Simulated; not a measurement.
**Band structure of RbLuS2**

```
CELL_PARAMETERS angstrom
1.98355 1.14520 7.62994
-1.98355 1.14520 7.62994
0.00000 -2.29041 7.62994
ATOMIC_POSITIONS crystal
Rb 0.00000 0.00000 0.00000
Lu 0.50000 0.50000 0.50000
S 0.22956 0.22956 0.22956
S 0.77044 0.77044 0.77044
```

Atoms are numbered in the order listed.

Structure from Materials Project entry mp-9370 (possibly hypothetical), not relaxed further.

No spin–orbit coupling, which matters for the heavy atoms here.

Theory: DFT, PBE, all-electron LAPW, scalar-relativistic.

The runs use a Γ-centred 8×8×8 k mesh, Fermi–Dirac smearing of 0.01 eV, basis error target 0.5 meV/atom, no spin polarisation.

Points in fractions of the reciprocal vectors of this cell: Γ (0, 0, 0), T (0.5, 0.5, 0.5), H2 (0.818, 0.182, 0.5), H0 (0.5, -0.182, 0.182), L (0.5, 0, 0), S0 (0.341, -0.341, 0), S2 (0.659, 0, 0.341), F (0.5, 0, 0.5). The path joins them by straight lines in the order Γ–T–H2–H0–L–Γ–S0–S2–F; legs that retrace an earlier one aren't tabulated. Energies are in eV from the top of the valence band.

Question: Is there a gap, and where are the band edges?

Answer: 2.27 eV, indirect from Γ to F (0.5, 0, 0.5).

Question: List the levels between -5 and 5 eV at the symmetry points.

Answer: 
Γ: -3.73 (×2), -3.72, -3.69, -3.68 (×2), -3.64, -3.26, -1.74 (×2), -0.29, 0.00 (×2), 3.15, 3.73, 3.75 (×2)
T: -3.74 (×3), -3.69, -3.68 (×2), -3.64, -2.80, -1.70 (×2), -1.09, -0.09 (×2), 3.79, 3.81 (×2), 4.01
H2: -3.73, -3.70 (×2), -3.70, -3.67 (×3), -2.81, -2.50, -2.28, -1.38, -1.33, -1.30, 3.79, 4.64, 4.92
H0: -3.73, -3.70 (×2), -3.70, -3.67 (×3), -2.81, -2.50, -2.28, -1.38, -1.33, -1.30, 3.79, 4.64, 4.92
L: -3.73, -3.71, -3.69, -3.68, -3.67 (×2), -3.66, -3.36, -2.45, -1.47, -1.39, -1.24, -0.94, 2.76, 4.24
S0: -3.73, -3.70 (×3), -3.67 (×3), -2.82, -2.50, -2.29, -1.39, -1.35, -1.27, 3.81, 4.75, 4.82
S2: -3.73, -3.70 (×3), -3.67 (×3), -2.82, -2.50, -2.29, -1.39, -1.35, -1.27, 3.81, 4.75, 4.82
F: -3.72, -3.71, -3.69, -3.68, -3.67 (×2), -3.66, -3.60, -2.18, -1.70, -1.56, -0.83, -0.82, 2.27, 4.66

The run behind this (4 atoms in its input) took 59 s of wall time on one thread (processor not recorded). Launch command: `dft run input.yaml --threads 1 --pin off --max-ram 3072MiB --backend cpu --events-out ev --progress --plain --runs-dir out`. The program was a development build.
